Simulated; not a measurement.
NbTlTeO₆ (Ima2) from a database of computed structures at its r2SCAN geometry, run at 4 levels of theory. Calculated for a static, non-magnetic cell.

The PBE+SOC input:
```yaml
crystal:
  lattice:
    - [-3.6086623685, 5.11014347, 3.7227788603]
    - [3.6086623685, -5.11014347, 3.7227788603]
    - [3.6086623685, 5.11014347, -3.7227788603]
  atoms:
    - { symbol: Nb, position: [0.468647571, 0.4796578757, 0.4889896953] }
    - { symbol: Nb, position: [0.9906681804, 0.9796578757, 0.5110103047] }
    - { symbol: Tl, position: [0.0513599359, 0.6788885498, 0.872471386] }
    - { symbol: Tl, position: [0.8064171638, 0.1788885498, 0.127528614] }
    - { symbol: Te, position: [0.5032858674, 0.0032858674, 0.5] }
    - { symbol: Te, position: [0.5032858674, 0.5032858674, 0.0] }
    - { symbol: O, position: [0.4370523135, 0.7587364105, 0.178315903] }
    - { symbol: O, position: [0.816416694, 0.7482428009, 0.5681738931] }
    - { symbol: O, position: [0.4426250499, 0.7646767747, 0.5672382698] }
    - { symbol: O, position: [0.81051587, 0.7435846478, 0.1789750768] }
    - { symbol: O, position: [0.4426250499, 0.3753867801, 0.1779482753] }
    - { symbol: O, position: [0.81051587, 0.1315407932, 0.5669312222] }
    - { symbol: O, position: [0.5804205075, 0.2587364105, 0.821684097] }
    - { symbol: O, position: [0.1800689077, 0.2482428009, 0.4318261069] }
    - { symbol: O, position: [0.564609571, 0.2435846478, 0.4330687778] }
    - { symbol: O, position: [0.1974385048, 0.2646767747, 0.8220517247] }
    - { symbol: O, position: [0.564609571, 0.6315407932, 0.8210249232] }
    - { symbol: O, position: [0.1974385048, 0.8753867801, 0.4327617302] }
kpoints:
  mp_grid: { grid: [6, 6, 6] }
  band_path:
    path:
      - [0.0, 0.0, 0.0]
      - [0.5, -0.5, 0.5]
      - [0.3746712528, -0.3746712528, 0.6253287472]
      - [-0.3746712528, 0.3746712528, 0.3746712528]
      - [0.3826808668, 0.3826808668, -0.3826808668]
      - [0.6173191332, -0.3826808668, 0.3826808668]
      - [0.0, 0.5, 0.0]
      - [0.25, 0.25, 0.25]
      - [0.5, 0.0, 0.0]
      - [0.322917, 0.322917, -0.322917]
      - [0.0, 0.0, 0.5]
    npoints: 1
hamiltonian:
  xc: pbe
scf:
  occupations: { method: fixed }
  n_extra_bands: 16
magnetization:
  noncollinear: true
  spin_orbit: true
output:
  forces: true
  stress: true
  eigenvalues: true
  write_density: true
  write_potential: true
  elf: true
  volumetric_format: npy
```

Main results, then, where recorded, the levels near the gap in eV from the Fermi energy (columns number the bands from 0), one row a point of the path (Γ, X, F₀, Σ₀, Λ₀, G₀, R, W, S, Γ–Λ₀ (0.84), T):
```
Crystal: 18 atoms, lattice volume = 274.604 Å³
Symmetry: 4 space group operations + 4 with time reversal
Magnetic group: BNS 46.242 (UNI 340)
```
```
Basis set: ecut = 420 eV, 5353 PW (Γ)
Bands: 172, of which v1, the nominal top of the filled ones, is band 156 counted from 1 (155 counted from 0)
k-points: 46 of 216 (time reversal used)
Free energy (F): -52840.006770 eV
Fermi energy:    6.441683 eV
--- Forces (eV/Å), atoms counted from 1 ---
  atom   1  Nb      0.00000      0.01789      0.12526
  atom   2  Nb      0.00000    -0.01789      0.12526
  atom   3  Tl      0.00000    -0.00330      0.03369
  atom   4  Tl      0.00000      0.00330      0.03369
  atom   5  Te      0.00000      0.00000    -0.01338
  atom   6  Te      0.00000      0.00000    -0.01338
  atom   7  O       0.00000    -0.44255      0.01058
  atom   8  O       0.00000      0.15059    -0.16368
  atom   9  O       0.02290      0.26161    -0.38534
  atom  10  O     -0.01570      0.27320      0.38910
  atom  11  O     -0.02290      0.26161    -0.38534
  atom  12  O       0.01570      0.27320      0.38910
  atom  13  O       0.00000      0.44255      0.01058
  atom  14  O       0.00000    -0.15059    -0.16368
  atom  15  O     -0.01570    -0.27320      0.38910
  atom  16  O       0.02290    -0.26161    -0.38534
  atom  17  O       0.01570    -0.27320      0.38910
  atom  18  O     -0.02290    -0.26161    -0.38534
--- Stress (GPa, compression-positive) ---
        4.713831       0.000000       0.000000
        0.000000       5.009289       0.000000
        0.000000       0.000000       5.276706
  P = ⅓ Tr σ = 4.9999 GPa (49.999 kbar)
```

PBE+SOC gives an indirect gap of 2.65 eV, from Γ–Λ₀ (0.84 of the way from Γ) to Γ; the least direct gap is 2.84 eV at T.

r2SCAN. Against the first input these blocks differ (the band path and keys that only write files left aside):
```yaml
hamiltonian:
  xc: r2scan
scf:
  occupations: { method: fixed }
  n_extra_bands: 8
```
(magnetization left out)

```
Basis set: ecut = 500 eV, 6971 PW (Γ)
Bands: 86, of which v1, the nominal top of the filled ones, is band 78 counted from 1 (77 counted from 0)
k-points: 46 of 216 (time reversal used)
Free energy (F): -52858.331829 eV
Fermi energy:    6.026610 eV
--- Forces (eV/Å), atoms counted from 1 ---
  atom   1  Nb      0.00000    -0.00121    -0.00006
  atom   2  Nb      0.00000      0.00121    -0.00006
  atom   3  Tl      0.00000    -0.00048    -0.00028
  atom   4  Tl      0.00000      0.00048    -0.00028
  atom   5  Te      0.00000      0.00000      0.00217
  atom   6  Te      0.00000      0.00000      0.00217
  atom   7  O       0.00000    -0.00007    -0.00032
  atom   8  O       0.00000    -0.00111      0.00040
  atom   9  O     -0.00051      0.00037    -0.00079
  atom  10  O     -0.00072    -0.00103    -0.00013
  atom  11  O       0.00051      0.00037    -0.00079
  atom  12  O       0.00072    -0.00103    -0.00013
  atom  13  O       0.00000      0.00007    -0.00032
  atom  14  O       0.00000      0.00111      0.00040
  atom  15  O     -0.00072      0.00103    -0.00013
  atom  16  O     -0.00051    -0.00037    -0.00079
  atom  17  O       0.00072      0.00103    -0.00013
  atom  18  O       0.00051    -0.00037    -0.00079
--- Stress (GPa, compression-positive) ---
        0.014217       0.000000       0.000000
        0.000000       0.018757       0.000000
        0.000000       0.000000       0.009535
  P = ⅓ Tr σ = 0.0142 GPa (0.142 kbar)
```
```tsv
band_73	band_74	band_75	band_76	band_77	band_78	band_79	band_80
-0.874	-0.646	-0.626	-0.603	-0.593	3.145	4.574	4.581
-0.311	-0.291	-0.171	-0.120	-0.065	4.070	4.156	4.181
-0.484	-0.394	-0.241	-0.127	-0.093	3.840	4.135	4.312
-0.484	-0.394	-0.241	-0.127	-0.093	3.840	4.135	4.312
-0.441	-0.338	-0.261	-0.178	-0.024	3.899	4.149	4.226
-0.441	-0.338	-0.261	-0.178	-0.024	3.899	4.149	4.226
-0.518	-0.203	-0.203	-0.100	-0.100	3.729	3.729	4.690
-0.620	-0.292	-0.292	-0.076	-0.076	3.664	3.664	4.717
-0.501	-0.315	-0.276	-0.143	-0.071	3.604	4.203	4.661
-0.547	-0.397	-0.369	-0.131	0.001	3.684	4.233	4.328
-0.510	-0.461	-0.371	-0.317	-0.113	3.246	4.114	4.491
```

The r2SCAN gap is indirect, 3.14 eV (Γ–Λ₀ (0.84 of the way from Γ) to Γ), below the direct gap of 3.36 eV at T. The mean stress is close to zero (0.01 GPa).

Problem. Another run on the same cell gave
```
Basis set: ecut = 420 eV, 5353 PW (Γ)
Bands: 86, of which v1, the nominal top of the filled ones, is band 78 counted from 1 (77 counted from 0)
k-points: 18 of 64 (time reversal used)
hybrid outer 1: dexx = +9.464e-2 eV, tail = 3.69e-4 eV
hybrid outer 2: dexx = +4.624e-6 eV, tail = 6.44e-8 eV, Δε = 3.50e-3 eV, ΔF = 1.62e-2 eV/Å
hybrid outer 3: dexx = +3.206e-9 eV, tail = 1.65e-9 eV, Δε = 4.34e-5 eV, ΔF = 1.63e-4 eV/Å
Free energy (F): -52778.531153 eV
Fermi energy:    5.300694 eV
--- Forces (eV/Å), atoms counted from 1 ---
  atom   1  Nb      0.00000    -0.11156    -0.25834
  atom   2  Nb      0.00000      0.11156    -0.25834
  atom   3  Tl      0.00000      0.00773      0.04594
  atom   4  Tl      0.00000    -0.00773      0.04594
  atom   5  Te      0.00000      0.00000    -0.00049
  atom   6  Te      0.00000      0.00000    -0.00049
  atom   7  O       0.00000      0.20689    -0.02331
  atom   8  O       0.00000    -0.23828      0.39491
  atom   9  O     -0.15285    -0.01099      0.08738
  atom  10  O       0.12532    -0.01906    -0.16676
  atom  11  O       0.15285    -0.01099      0.08738
  atom  12  O     -0.12532    -0.01906    -0.16676
  atom  13  O       0.00000    -0.20689    -0.02331
  atom  14  O       0.00000      0.23828      0.39491
  atom  15  O       0.12532      0.01906    -0.16676
  atom  16  O     -0.15285      0.01099      0.08738
  atom  17  O     -0.12532      0.01906    -0.16676
  atom  18  O       0.15285      0.01099      0.08738
--- Stress (GPa, compression-positive) ---
       -1.356775       0.000000       0.000000
        0.000000      -1.548751       0.000000
        0.000000       0.000000      -1.904674
  P = ⅓ Tr σ = -1.6034 GPa (-16.034 kbar)
```
```tsv
band_73	band_74	band_75	band_76	band_77	band_78	band_79	band_80
-0.897	-0.680	-0.680	-0.660	-0.646	4.137	5.660	5.694
-0.388	-0.342	-0.158	-0.096	0.000	5.166	5.242	5.244
-0.452	-0.330	-0.268	-0.115	-0.022	4.905	5.216	5.394
-0.452	-0.330	-0.268	-0.115	-0.022	4.905	5.216	5.394
-0.499	-0.390	-0.156	-0.098	-0.055	4.969	5.249	5.291
-0.499	-0.390	-0.156	-0.098	-0.055	4.969	5.249	5.291
-0.555	-0.199	-0.199	-0.033	-0.033	4.780	4.780	5.809
-0.657	-0.220	-0.220	-0.049	-0.049	4.711	4.711	5.841
-0.523	-0.347	-0.250	-0.106	-0.102	4.645	5.304	5.756
-0.607	-0.464	-0.213	-0.080	-0.025	4.733	5.338	5.401
-0.565	-0.518	-0.339	-0.155	-0.154	4.271	5.177	5.616
```
Which level of theory and mesh gave it?

Solution. It is HSE06, judged by the exchange loop and the size of the gap (a near hybrid could fit too), on 4×4×4; the blocks that differ from the first input, but for the band path:
```yaml
kpoints:
  mp_grid: { grid: [4, 4, 4] }
hamiltonian:
  xc: hse06
scf:
  occupations: { method: fixed }
  n_extra_bands: 8
```
(magnetization left out)
HSE06 gives an indirect gap of 4.14 eV, from X to Γ; the least direct gap is 4.43 eV at T. With the atoms held, the mean pressure is -1.6 GPa (compression positive). (The program warns that its thresholds are loose for a hybrid's stress.)

Problem. In the first input these blocks are replaced (the band path and keys that only write files left aside):
```yaml
kpoints:
  mp_grid: { grid: [4, 4, 4] }
hamiltonian:
  xc: pbe0
scf:
  occupations: { method: fixed }
  n_extra_bands: 8
```
(magnetization left out)
What comes out?

Solution.
```
Basis set: ecut = 420 eV, 5353 PW (Γ)
Bands: 86, of which v1, the nominal top of the filled ones, is band 78 counted from 1 (77 counted from 0)
k-points: 18 of 64 (time reversal used)
Exchange kernel: α = 0.2500, full range, Wigner–Seitz truncation, v(0) = 23432.3702 eV·Å³, q-mesh 4×4×4
hybrid outer 1: dexx = +1.278e-1 eV, tail = 4.35e-4 eV
hybrid outer 2: dexx = +1.003e-5 eV, tail = 1.20e-7 eV, Δε = 4.61e-3 eV, ΔF = 1.70e-2 eV/Å
hybrid outer 3: dexx = +7.164e-9 eV, tail = 3.47e-9 eV, Δε = 5.10e-5 eV, ΔF = 1.72e-4 eV/Å
Free energy (F): -52771.277433 eV
Fermi energy:    4.922250 eV
--- Forces (eV/Å), atoms counted from 1 ---
  atom   1  Nb      0.00000    -0.11663    -0.27223
  atom   2  Nb      0.00000      0.11663    -0.27223
  atom   3  Tl      0.00000      0.00689      0.03847
  atom   4  Tl      0.00000    -0.00689      0.03847
  atom   5  Te      0.00000      0.00000      0.00218
  atom   6  Te      0.00000      0.00000      0.00218
  atom   7  O       0.00000      0.21171    -0.02274
  atom   8  O       0.00000    -0.23742      0.40504
  atom   9  O     -0.15273    -0.01316      0.09278
  atom  10  O       0.12294    -0.02347    -0.16819
  atom  11  O       0.15273    -0.01316      0.09278
  atom  12  O     -0.12294    -0.02347    -0.16819
  atom  13  O       0.00000    -0.21171    -0.02274
  atom  14  O       0.00000      0.23742      0.40504
  atom  15  O       0.12294      0.02347    -0.16819
  atom  16  O     -0.15273      0.01316      0.09278
  atom  17  O     -0.12294      0.02347    -0.16819
  atom  18  O       0.15273      0.01316      0.09278
--- Stress (GPa, compression-positive) ---
       -1.418010       0.000000       0.000000
        0.000000      -1.611788       0.000000
        0.000000       0.000000      -1.978973
  P = ⅓ Tr σ = -1.6696 GPa (-16.696 kbar)
```
```tsv
band_73	band_74	band_75	band_76	band_77	band_78	band_79	band_80
-0.918	-0.698	-0.692	-0.683	-0.670	4.883	6.416	6.448
-0.404	-0.361	-0.178	-0.107	0.000	5.915	5.991	5.997
-0.470	-0.335	-0.286	-0.126	-0.027	5.652	5.969	6.145
-0.470	-0.335	-0.286	-0.126	-0.027	5.652	5.969	6.145
-0.520	-0.408	-0.167	-0.100	-0.073	5.720	5.999	6.038
-0.520	-0.408	-0.167	-0.100	-0.073	5.720	5.999	6.038
-0.574	-0.217	-0.217	-0.040	-0.040	5.527	5.527	6.564
-0.678	-0.234	-0.234	-0.059	-0.059	5.457	5.457	6.598
-0.539	-0.367	-0.261	-0.120	-0.117	5.395	6.053	6.506
-0.629	-0.483	-0.216	-0.090	-0.043	5.482	6.089	6.148
-0.585	-0.542	-0.354	-0.169	-0.154	5.011	5.927	6.372
```
PBE0 gives an indirect gap of 4.88 eV, from X to Γ; the least direct gap is 5.17 eV at T. With the atoms held, the mean pressure is -1.7 GPa (compression positive). The stress of a hybrid is loosely converged here.

Small level splittings and stresses of the hybrids carry the error of their coarser meshes.

Totals of different functionals, or with and without spin-orbit coupling, can't be compared.

Only the levels marked +SOC include spin-orbit coupling.

Time and hardware: 7 timed runs behind this (inputs of 18 atoms) took 4.1 s to 3.2 min of wall time each (median 15 s), on one NVIDIA H100 GPU, with 4 threads of AMD EPYC 7R13 (Zen 3). Among them: PBE band structure, 4.1 s; r2SCAN single point, 5.3 s; r2SCAN relaxation, 15 s; PBE relaxation, 22 s; HSE06 single point, 2.5 min; PBE0 single point, 3.2 min. This isn't a like-for-like benchmark. The hosts were shared, and the program was a development build.
